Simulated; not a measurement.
## Property card for CrAgS2

Computed with DFT r2SCAN, scalar-relativistic, plane waves, PAW.

Settings: cutoff 500 eV, Γ-centred mesh 9×9×9 on the computed 4-atom cell, Gaussian smearing of 0.02 eV; collinear spin from starting moments 3.04 0 0 0 μB.

The structure is relaxed at this level of theory with its symmetry kept.

```cif
data_structure
_symmetry_space_group_name_H-M 'P 1'
_symmetry_Int_Tables_number 1
_cell_length_a 7.0947
_cell_length_b 7.0947
_cell_length_c 7.0947
_cell_angle_alpha 28.798
_cell_angle_beta 28.798
_cell_angle_gamma 28.798
_cell_volume 73.28
loop_
_atom_site_label
_atom_site_type_symbol
_atom_site_fract_x
_atom_site_fract_y
_atom_site_fract_z
_atom_site_occupancy
Cr1 Cr 0.00069 0.00069 0.00069 1
Ag1 Ag 0.15431 0.15431 0.15431 1
S1 S 0.27272 0.27272 0.27272 1
S2 S 0.73367 0.73367 0.73367 1
```

```json
{
  "Space group": "R3m (No. 160)",
  "Volume per atom": "18.32 Å³",
  "Formation energy from the elements' standard states (uncorrected)": "-0.729 eV/atom",
  "Generalised Kohn–Sham band gap": "1.23 eV, indirect from (-0.099, 0.016, 0.021) to (0.206, 0.206, 0.482)",
  "Löwdin character of the top 1 eV of the valence band": "S 3p 48 %, Cr 3d 37 %, Ag 4d 10 %",
  "Löwdin character of the lowest 1 eV of the conduction band": "Cr 3d 58 %, S 3p 20 %, Ag 5s 8 %, unprojected 7 %",
  "Electron masses at the edge by Cartesian direction of the computed cell, whose vectors are (1.764, 1.019, 6.796), (-1.764, 1.019, 6.796), (0.000, -2.037, 6.796) Å (m_e; degenerate bands sorted by energy; no spin-orbit coupling)": "x: 0.50; y: 0.39; z: 0.44",
  "Hole masses at the edge by Cartesian direction of the computed cell, whose vectors are (1.764, 1.019, 6.796), (-1.764, 1.019, 6.796), (0.000, -2.037, 6.796) Å (m_e; degenerate bands sorted by energy; no spin-orbit coupling)": "x: 2.9; y: 4.4; z: 0.93",
  "Bader charges (e)": "Cr (1 in the cell) 1.41, Ag (1 in the cell) 0.44, S (1 in the cell) -0.88, S (1 in the cell) -0.96",
  "Total moment": "3.00 μB per cell",
  "Site moments (μB; atoms counted from 1 over the whole cell)": "Cr (atom 1) 2.76, S (atom 3) -0.07"
}
```

The state reached may not be the lowest one.

Only this magnetic start was tried.

Cost: 6 of the runs behind this took 11 s to 3 min of wall time each (median 46 s), on 1 to 10 threads of Intel Xeon Platinum 8259CL (Skylake/Cascade Lake), where recorded. Some hosts were shared, and the program was a development build.
